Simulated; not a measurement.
Clean, relaxed (100) surface of SiNi₃, space group Pm-3m (No. 221) (top face towards +c; atoms held fixed, by place in the list: 1, 2, 3, 4, 5, 6):

```yaml
crystal:
  lattice:
    - [3.46125, 0.00000, 0.00000]
    - [0.00000, 3.46125, 0.00000]
    - [0.00000, 0.00000, 25.65311]
  atoms:
    - { symbol: Ni, position: [0.00000, 0.50000, 0.33134] }
    - { symbol: Ni, position: [0.50000, 0.00000, 0.33134] }
    - { symbol: Si, position: [0.00000, 0.00000, 0.39881] }
    - { symbol: Ni, position: [0.50000, 0.50000, 0.39881] }
    - { symbol: Ni, position: [0.00000, 0.50000, 0.46627] }
    - { symbol: Ni, position: [0.50000, 0.00000, 0.46627] }
    - { symbol: Si, position: [0.00000, 0.00000, 0.53151] }
    - { symbol: Ni, position: [0.50000, 0.50000, 0.53490] }
    - { symbol: Ni, position: [0.00000, 0.50000, 0.60186] }
    - { symbol: Ni, position: [0.50000, 0.00000, 0.60186] }
    - { symbol: Si, position: [0.00000, 0.00000, 0.66342] }
    - { symbol: Ni, position: [0.50000, 0.50000, 0.67109] }
```

The calculation used an electronic-structure code, DFT PBEsol, scalar-relativistic, plane waves, PAW. Cutoff 420 eV; k points 8×8×1 on the computed 12-atom cell (Γ-centred); Gaussian smearing, width 0.10 eV; no spin polarisation. A dipole correction removes the field between periodic images along c.

With the adsorbate the run is spin-polarised, so any moments that the slab's own atoms take up count into E_ads.

The adsorption energy is E(slab + adsorbate) − E(slab) − E(free adsorbate, spin-polarised where open-shell). With the adsorbate the cell is lengthened along c to keep the vacuum.

(1) Ti (atom) is put on the top face (one adsorbate per 12.0 Å²) at each of these sites and relaxed. Order them from strongest to weakest binding.
A. top (Ni) at (0.50, 0.50)
B. bridge (Ni-Si) at (0.25, 0.75)

Each end is the local minimum or symmetric point that its start leads to.

The ends differ in their magnetic moment (1.9, 0.7 μB a cell), so part of the order can come from the spin state that each run reached.

## Answers

(1) B (-4.82 eV), A (-4.49 eV).

Wall time of the runs, where recorded: PBEsol cell relaxation (4 atoms), 12 s on one thread; PBEsol single point, 6.5 min on one thread; PBEsol relaxation (3 runs, 12 to 13 atoms), 1.7 to 11 min each on 4 threads. They ran on various Arm Neoverse and Intel Xeon processors (where recorded). Launch command of the longest: `dft run input.yaml --threads 4 --pin off --max-ram 10240MiB --backend cpu --events-out ev --progress --plain --runs-dir out`. The times give a sense of scale, and aren't a controlled comparison. Some hosts were shared, so the times are rough. The program was a development build.
